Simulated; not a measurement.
**HF (Cmc2_1), a sublattice moved along a line**

Computed with DFT PBEsol, scalar-relativistic, plane waves, PAW. Cutoff 420 eV, Γ-centred 8×8×6 k-points, Gaussian smearing of 0.05 eV. No spin polarisation. Energies are free energies at this smearing, counted from the undisturbed cell; pressure is positive in compression.

Zero of the scan (as given, not relaxed at this level; it stands at -1.0 GPa, and it needn't be the usual structure):

```xyz
4
Lattice="1.6688 -2.2320 0.0000 1.6688 2.2320 0.0000 0.0000 0.0000 5.1810" Properties=species:S:1:pos:R:3 pbc="T T T"
H     1.6688   -0.2332    2.3613
H     1.6688    0.2332    4.9518
F     1.6688   -1.1022    1.9803
F     1.6688    1.1022    4.5708
```

The cell holds molecules and no dispersion correction was added, so their binding is poorly described.

Every F atom is moved by x along the Cartesian unit vector (0.707, -0.707, 0.000); the cell and all other atoms stay fixed.

| x (Å) | ΔE (meV/cell) |
| --- | --- |
| -0.2000 | 751.5 |
| -0.1000 | 195.2 |
| 0.0000 | 0.0 |
| 0.0250 | 12.3 |
| 0.0500 | 49.2 |
| 0.0750 | 110.4 |
| 0.1250 | 302.9 |
| 0.1500 | 432.4 |
| 0.1750 | 582.5 |

By symmetry 0.2000 repeats -0.2000, -0.1500 repeats 0.1500, 0.1000 repeats -0.1000, -0.0500 repeats 0.0500 in energy, with the opposite slope along the path.

Run times: 7 of the runs behind this (PBEsol single point; inputs of 4 atoms) took 2.5 to 6 s of wall time each (median 5.9 s), on one thread (processor not recorded). The program was a development build.
